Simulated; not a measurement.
# NdH2 (Fm-3m): further runs

The runs below take NdH2 through elastic constants, phonons, band structure, with PBE, PBEsol, LDA, r2SCAN.

Program: an electronic-structure code. These are calculated values, not measurements. Logs are shortened: lines on timing, memory, paths and dates and some standing lists are left out, and cuts for length are marked.

### 1 The structure

The structure is cubic, space group Fm-3m (No. 225). The conventional cell has a = 5.470 Å, b = 5.470 Å, c = 5.470 Å, α = 90.00°, β = 90.00°, γ = 90.00°. Nd (site symmetry m-3m) has 8 H at 2.37 Å as nearest neighbours. Around H (site symmetry -43m) lie 4 Nd at 2.37 Å.

### 2 Elastic constants, PBE, collinear spin, ferromagnetic start

Input file input.yaml:

```yaml
crystal:
  lattice:
    - [0.0, 2.735, 2.735]
    - [2.735, 0.0, 2.735]
    - [2.735, 2.735, 0.0]
  atoms:
    - { symbol: Nd, position: [0.0, 0.0, 0.0], spin: 3.0 }
    - { symbol: H, position: [0.75, 0.75, 0.75] }
    - { symbol: H, position: [0.25, 0.25, 0.25] }
hamiltonian:
  xc: pbe
  pseudopotentials: { kind: paw }
magnetization:
  spin_polarized: true
kpoints:
  mp_grid: { grid: [6, 6, 6] }
scf:
  occupations: { method: fermi_dirac, width: 0.05 }
output:
  forces: true
  stress: true
elastic:
  mode: relaxed_ion
  stencil: two_point
```

Potentials or basis: built-in PAW.

On the command line:

```
$ dft run input.yaml --threads 2 --pin off --max-ram 5632MiB --backend cpu --events-out ev --progress --plain --runs-dir out
```

The log of the run:

```text
Warning: where an SCF of this run starts from atoms to list the orders of its open shells, Nd (site 0, from 0) starts with 3.13 μB on its 4f shell, in the place of the 3.00 μB that the deck gives it: an open f shell starts with all that it can hold by Hund's first rule. To start from spheres of the given moment, type scf.initial_density.shell_occupations: []
Warning: RAYON_NUM_THREADS=2 ignored (pool sized by the plan → 2); use --threads N
band count auto-derived: 17 (N_el = 16.0; filled up to band 8; 14 by the electrons, moments and atoms)
Engine: dft, x86_64-unknown-linux-gnu
Pseudopotentials: kind: paw
Pseudopotential: Nd, paw, valence charge 14, recommended cutoff 420 eV (normal), Nd.paw
Pseudopotential: H, paw, valence charge 1, recommended cutoff 420 eV (normal), H.paw
Functional definition: PBE
  parameter kappa = 0.804
  parameter beta = 0.06672455060314922
  exchange = pbe_x(kappa = kappa, mu = beta*pi^2/3)
  correlation = pbe_c(beta = beta)
Crystal: 3 atoms, lattice volume = 40.917 Å³
Basis set: ecut = 420 eV, 821 PW (Γ), exchange–correlation on 54×54×54 points (8 copies of the dense FFT grid, shifted against one another)
Bands: 17, of which v1, the nominal top of the filled ones, is band 8 counted from 1 (7 counted from 0)
Symmetry: 48 space group operations
Space group: Fm-3m (ITA 225), of the structure as read, at distance tolerance 3.4e-5 Å
Magnetic group: BNS 225.116 (UNI 1618), of the structure as read, at distance tolerance 3.4e-5 Å
k-points: 16 of 216
Non-local potential: Nd, projectors of the file, l = 0: 3, l = 1: 2, l = 2: 2, l = 3: 3
Non-local potential: H, projectors of the file, l = 0: 2, l = 1: 1
PAW form: soft (Blöchl's): semilocal exchange-correlation on the pseudo side does not see the compensation charge
PAW one-centre angular grid: Nd, 590 points (default); XC on 64 Gauss nodes
PAW one-centre angular grid: H, 110 points (default); XC on 64 Gauss nodes
Initial density: superposition of atomic densities (chi_scale 0.1, normalization cell, long waves kept (reshape's long-wave potential 0.00 eV rms))
Initial wavefunctions: pseudopotential atomic-orbital guess
Functional: x = pbe(κ = 0.804, μ = 0.2195149727645171), c = pbe(β = 0.06672455060314922)
SCF 1 converged in 15 iterations: F = -7364.605218 eV  dr2 = 7.02e-8
a single point of the input's cell can leave the moments in the input for a lower state (scf.lower_state_search): this run first made a single point of its cell. This run's own SCFs start from the density of the state that the single point found, with the moments in the input. The single point stayed on the moments in the input.
Initial density: read from a saved state, or passed on in memory by an earlier SCF of this step, an earlier step, the calling program or the single point that the run made first
Stability of the state it starts from, as read at its close in the collinear treatment: not read negative (Ritz values of 1 − χ₀K, real part plus size of imaginary part, from 0.75 to 1.0, by its mixing steps under the symmetry group of the SCF that read it); nothing settles its magnetic order
Starting moments: Σ|m| = 3 μB on 1 of 3 sites; this step starts from the density that it was given
iter 1 solved again at ethr=4.27e-8 eV; its pass at ethr=3.10e-3 eV (dr2=6.82e-6 eV) is discarded
SCF iter   1: F=—  HF=-7364.605216 eV  |F-HF|=—  |Δ(HF+E_count)|=         —  Δρ=3.69e-6 (↑3.69e-6 ↓3.70e-7)  dr2=4.84e-9  dr2_m=1.12e-9  M=3.648 μB ∫|m|=3.717 μB  β_m=0.65  ethr=4.27e-8  ⟨swp⟩=3.0  Hψ=3962  notcnv=0
preconditioner: auto → none  [insulator: Δε(μ)=0.120 eV  Ē_g=11.409 eV  σ=0.050 eV  W_gap=0.52  n_scr=14 (ndim 8)  ℏωp=21.7 eV  f_vac=0.000  D(μ)=1.37/eV (n_scr^D=14)  ε∞_Penn≈4.6]
SCF iter   2: F=—  HF=-7364.605218 eV  |F-HF|=—  |Δ(HF+E_count)|=   1.29e-6  Δρ=1.13e-6 (↑1.13e-6 ↓6.67e-7)  dr2=1.41e-9  dr2_m=2.31e-11  M=3.648 μB ∫|m|=3.717 μB  β_m=0.39  ethr=3.02e-11  ⟨swp⟩=2.6  Hψ=888  notcnv=0
SCF iter   3: F=—  HF=-7364.605218 eV  |F-HF|=—  |Δ(HF+E_count)|=   1.20e-9  Δρ=9.37e-7 (↑9.37e-7 ↓2.13e-7)  dr2=1.36e-10  dr2_m=9.67e-11  M=3.648 μB ∫|m|=3.717 μB  β_m=0.62  ethr=8.84e-12  ⟨swp⟩=2.0  Hψ=803  notcnv=0
SCF iter   4: F=—  HF=-7364.605218 eV  |F-HF|=—  |Δ(HF+E_count)|=   1.13e-9  Δρ=4.95e-7 (↑4.95e-7 ↓9.26e-8)  dr2=8.20e-11  dr2_m=2.19e-11  M=3.648 μB ∫|m|=3.717 μB  β_m=0.80  ethr=8.51e-13 (applied; sched 1.00e-12)  ⟨swp⟩=2.0  Hψ=833  notcnv=0
SCF iter   5: F=—  HF=-7364.605218 eV  |F-HF|=—  |Δ(HF+E_count)|=  3.24e-10  Δρ=1.97e-7 (↑1.97e-7 ↓4.02e-8)  dr2=1.39e-11  dr2_m=3.36e-12  M=3.648 μB ∫|m|=3.717 μB  β_m=0.90  ethr=5.13e-13 (applied; sched 1.00e-12)  ⟨swp⟩=2.1  Hψ=819  notcnv=0
SCF iter   6: F=—  HF=-7364.605218 eV  |F-HF|=—  |Δ(HF+E_count)|=  4.46e-11  Δρ=5.91e-8 (↑5.91e-8 ↓1.28e-8)  dr2=1.84e-12  dr2_m=2.71e-13  M=3.648 μB ∫|m|=3.717 μB  β_m=0.86  ethr=8.66e-14 (applied; sched 1.00e-12)  ⟨swp⟩=2.0  Hψ=837  notcnv=0
SCF iter   7: F=—  HF=-7364.605218 eV  |F-HF|=—  |Δ(HF+E_count)|=    0.00e0  Δρ=1.25e-8 (↑1.25e-8 ↓3.22e-9)  dr2=6.35e-14  dr2_m=1.50e-14  M=3.648 μB ∫|m|=3.717 μB  β_m=0.93  ethr=1.15e-14 (applied; sched 1.00e-12)  ⟨swp⟩=2.0  Hψ=810  notcnv=0
SCF iter   8: F=-7364.605218 eV  HF=-7364.605218 eV  |F-HF|=0.00e0  |Δ(HF+E_count)|=  9.09e-13  Δρ=8.06e-9 (↑8.06e-9 ↓7.30e-10)  dr2=2.83e-14  dr2_m=5.84e-15  M=3.648 μB ∫|m|=3.717 μB  ethr=1.00e-12  ⟨swp⟩=2.5  Hψ=1754  notcnv=0
SCF 2 converged in 8 iterations: F = -7364.605218 eV  dr2 = 2.83e-14
[... 119 lines left out ...]
SCF iter  11: F=—  HF=-7364.605212 eV  |F-HF|=—  |Δ(HF+E_count)|=  1.82e-12  Δρ=1.54e-8 (↑1.54e-8 ↓9.98e-9)  dr2=1.54e-13  dr2_m=3.58e-14  M=3.648 μB ∫|m|=3.717 μB  β_m=0.85  ethr=2.50e-14 (applied; sched 1.00e-12)  ⟨swp⟩=2.6  Hψ=2085  notcnv=0  defer=57
SCF iter  12: F=-7364.605212 eV  HF=-7364.605212 eV  |F-HF|=1.82e-12  |Δ(HF+E_count)|=    0.00e0  Δρ=4.55e-9 (↑4.55e-9 ↓1.80e-9)  dr2=9.02e-15  dr2_m=2.15e-15  M=3.648 μB ∫|m|=3.717 μB  ethr=1.00e-12  ⟨swp⟩=4.4  Hψ=3968  notcnv=0
SCF 11 converged in 12 iterations: F = -7364.605212 eV  dr2 = 9.02e-15
relax step   2: F+E_penalty+E_count = -7364.60521233 eV  Δ(F+E_penalty+E_count) = -1.135e-5 eV  max|allowed force component| = 1.250e-6 eV/Å  Δτ_max = 0.0018 Å  (12 SCF iters, accepted)
iter 1 solved again at ethr=1.00e-12 eV; its pass at ethr=3.10e-3 eV (dr2=1.03e-14 eV) is discarded
SCF iter   1: F=—  HF=-7364.605212 eV  |F-HF|=—  |Δ(HF+E_count)|=         —  Δρ=4.56e-9 (↑4.56e-9 ↓1.81e-9)  dr2=9.09e-15  dr2_m=2.15e-15  M=3.648 μB ∫|m|=3.717 μB  β_m=0.30  ethr=1.00e-12  ⟨swp⟩=2.2  Hψ=9074  notcnv=0
SCF iter   2: F=-7364.605212 eV  HF=-7364.605212 eV  |F-HF|=9.09e-13  |Δ(HF+E_count)|=  9.09e-13  Δρ=3.80e-9 (↑3.80e-9 ↓1.35e-9)  dr2=4.30e-15  dr2_m=1.60e-15  M=3.648 μB ∫|m|=3.717 μB  ethr=1.00e-12  ⟨swp⟩=4.1  Hψ=3801  notcnv=0
SCF 12 converged in 2 iterations: F = -7364.605212 eV  dr2 = 4.30e-15
SCF converged after 8 iterations
Magnetization: 3.6476 μB (9.8238 up, 6.1762 down)
Absolute magnetization: 3.7172 μB (∫|ρ↑−ρ↓|, with the PAW one-centre terms)
Spin contamination: 0.0055 ħ² per cell (⟨S²⟩ above its minimum at these occupations)
Per-site moments (μB) at R_I (Å): [(3.133630747401763, 0.9770390352320563), (0.004045080335340691, 0.9770390352320563), (0.004045080335340353, 0.9770390352320565)]
Free energy (F): -7364.605218 eV
Harris-Foulkes:  -7364.605218 eV  (|F-HF|=0.00e0)
Internal energy: -7364.592794 eV  (E = F + TS)
E sigma→0 (E₀):  -7364.599006 eV
Entropy (-TS):   -0.012424 eV (-4.141 meV/atom)
Fermi energy:    10.049097 eV
--- Per-component energies (eV) ---
  E_band       = -36.605992
  E_kinetic    = 386.801620
  E_local      = -816.638878  (includes V_loc(G=0)·N_el)
  E_nonlocal   = 51.984603
  E_hartree    = 317.952847
  E_xc         = -242.908675
  E_vxc        = -266.236147  (∫ρ·V_xc dr)
  E_paw        = -5804.918465  (= ΣΔE_a)
  E_vpaw       = -28.420442  (= ΣTr[D̂ρ^β])
  E_aug_tail   = -0.002436  (compensation charges beyond the density's cutoff)
  E_ewald      = -1256.863409
  E_smearing   = -0.012424  (= −TS)
  E_closure    = 0.000000  (closes the sum)
  Σ components = -7364.605218   (vs F -7364.605218, Δ=0.00e0)
--- Forces (eV/Å), atoms counted from 1 ---
  atom   1  Nd    -0.00000000     0.00000000     0.00000000
  atom   2  H      0.00000000     0.00000000    -0.00000000
  atom   3  H     -0.00000000    -0.00000000     0.00000000
  max |Σ_I F_I| component: 7.23e-20 eV/Å
--- Stress (GPa, compression-positive) ---
        1.093526       0.000000       0.000000
        0.000000       1.093526       0.000000
       -0.000000      -0.000000       1.093526
  P = ⅓ Tr σ = 1.0935 GPa (10.935 kbar)
--- Band table (eV; the first three rows and the last of 32) ---
  k-point 0 ↑: bands = ["-27.1861", "-8.0444", "-8.0444", "-8.0444", "3.2978", "8.0115", "9.7004", "9.7004", "9.7004", "10.2379", "10.2379", "10.2379", "11.3852", "11.3852", "11.3852", "12.1594", "13.8259"]
  k-point 1 ↑: bands = ["-27.1676", "-8.2651", "-8.0689", "-8.0689", "3.8704", "7.3299", "9.6198", "9.6198", "9.7022", "10.1877", "10.2647", "10.2647", "11.0241", "11.6986", "11.6986", "13.6149", "13.6149"]
  k-point 2 ↑: bands = ["-27.1303", "-8.6712", "-8.1173", "-8.1173", "4.7534", "6.9606", "9.5239", "9.5239", "9.7058", "10.1083", "10.3478", "10.3478", "10.9095", "11.6417", "11.6417", "14.3276", "14.3276"]
  k-point 15 ↓: bands = ["-25.5730", "-7.6013", "-7.2935", "-7.1376", "6.0748", "7.0975", "9.8883", "11.9933", "11.9968", "12.0272", "12.1276", "12.2437", "12.4891", "12.5150", "14.3158", "16.3984", "16.8916"]
--- Elastic constants: 2 strain directions × 2 members + reference (group order 48) ---
  dense FFT box of the reference and of every strained cell: 27×27×27
  strains applied: 11, 23; error gains: componentwise 1.00 (the most a stress slope's error grows in a printed constant), spectral 1.73 (1 for all six strains in a standard setting)
  C = ∂σ_k/∂η_j (tension-positive GPa; Voigt order 11 22 33 23 13 12):
        90.970     43.383     43.383      0.000      0.000     -0.000
        43.383     90.970     43.383     -0.000      0.000      0.000
        43.383     43.383     90.970      0.000     -0.000     -0.000
         0.000     -0.000     -0.000     48.243     -0.000      0.000
         0.000     -0.000     -0.000      0.000     48.243     -0.000
        -0.000      0.000     -0.000     -0.000     -0.000     48.243
  reference stress σ⁰ (GPa):     -1.094     -1.094     -1.094      0.000      0.000     -0.000
  C* (energy form; C + prestress term) asymmetry max|C*_kj − C*_jk| = 7.105e-15 GPa — a small one proves nothing (zero by symmetry where the batch's group is 432, −43m or m−3m); a large one is finite-difference/SCF noise where every solve meets its electron count
  moduli (Voigt/Reuss/Hill, GPa): K = 59.25/59.25/59.25   G = 38.46/34.19/36.33   E = 90.49   ν = 0.245
  mechanically stable: yes (min eigenvalue of sym C = 47.59 GPa)
  strain η (Voigt 11):  stress-route row diagonal C_11 = 90.97 GPa, energy-path curvature d²(F+E_count+ΔE)/dδ²/Ω₀ = 91.26 GPa
         δ    σ_11 (GPa)             F (eV)   n_scf  n_hpsi   n_pw
    -2.000e-3      -1.2757       -7364.6046489      11   21426    821   relax 0 steps, max|allowed force component| 6.32e-19 eV/Å
     2.000e-3      -0.9119       -7364.6057306       7   15916    821   relax 0 steps, max|allowed force component| 6.51e-19 eV/Å
  strain η (Voigt 23):  stress-route row diagonal C_44 = 48.24 GPa, energy-path curvature d²(F+E_count+ΔE)/dδ²/Ω₀ = 48.96 GPa
         δ    σ_23 (GPa)             F (eV)   n_scf  n_hpsi   n_pw
    -2.000e-3      -0.0965       -7364.6052123       2   14440    821   relax 4 steps, max|allowed force component| 2.67e-8 eV/Å
     2.000e-3       0.0965       -7364.6052123       2   14389    821   relax 2 steps, max|allowed force component| 1.25e-6 eV/Å
```

Wall time 13 s (2 threads of AMD EPYC 7R13 (Zen 3), shared host); peak memory 0.42 GiB.

Results:

| Quantity | Value |
| --- | --- |
| Free energy | -7364.6052 eV |
| Pressure | 1.1 GPa |
| Band gap on the k mesh | none (metal or under the smearing width) |
| Net moment | 3.65 μB per cell |
| Absolute moment | 3.72 μB per cell |
| Site moments | Nd +3.13; H +0.00 μB |

Caveat: the magnetic or orbital state may not be the lowest; this version of the program is known to err on some quantities of such runs, which are left out of the summary and shouldn't be taken from the log; spin-orbit coupling is left out, which moves the levels of the heavy elements; without U or exact exchange the f levels are misplaced, which can close gaps and shift moments and volumes.

[end of part 1 of 3]
